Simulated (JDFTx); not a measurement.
Runs of JDFTx 1.7.0 (patched build) on ZrO2. Symmetry: Fm-3m, No. 225, cubic system. The conventional cell has a = 5.090 Å, b = 5.090 Å, c = 5.090 Å, α = 90.00°, β = 90.00°, γ = 90.00°. Zr (site symmetry m-3m) is surrounded by 8 O at 2.20 Å. O (site symmetry -43m) is surrounded by 4 Zr at 2.20 Å. Measurements of this composition are mostly on another form, of space group No. 14.

```tsv
task	level	potentials or basis	cell	k mesh	cutoff (eV)	max SCF steps	SCF threshold on the energy	solver of the electrons	further solve for the empty bands	band ratio of the Davidson solver	gap on the mesh (eV)	pressure (GPa)	relaxed volume (Å³/atom)
single point	LDA	PseudoDojo-SR-LDA-0.4.1-standard	as given	9 × 9 × 9	1143	100	1e-09 Ha	scf	yes	-	3.30	-9.8	-
relaxation of cell and atoms	LDA	PseudoDojo-SR-LDA-0.4.1-standard	relaxed	9 × 9 × 9	1143	100	1e-09 Ha	scf	no	-	3.41	0.0	(b)
single point	PBEsol	PseudoDojo-SR-PBEsol-0.4.1-standard	as given	9 × 9 × 9	1143	100	1e-09 Ha	scf	yes	-	(a)	-4.2	-
relaxation of cell and atoms	PBEsol	PseudoDojo-SR-PBEsol-0.4.1-standard	relaxed	9 × 9 × 9	1143	100	1e-09 Ha	scf	no	-	(c)	0.0	10.81
```

Alike in all rows: no spin polarisation; smearing fermi-dirac 0.05 eV.

Problem. Fill in the values left out.

Solution. (a) 3.34; (b) 10.57; (c) 3.39.

Caveats: an odd mesh through Γ misses points on the zone boundary, where band edges often lie.

A k mesh can miss the band edges, and the runs leave out spin-orbit coupling on Zr.

Wall times with 3 atoms in the input: LDA single point, 86 s; PBEsol single point, 88 s; PBEsol cell relaxation, 3.5 min; LDA cell relaxation, 3.5 min. They ran on one thread of Arm Neoverse V1. Launch command: `jdftx -c 1 -i ZrO2.in -o ZrO2.out`. Each time covers all that its run computed. The hosts were shared with other jobs.
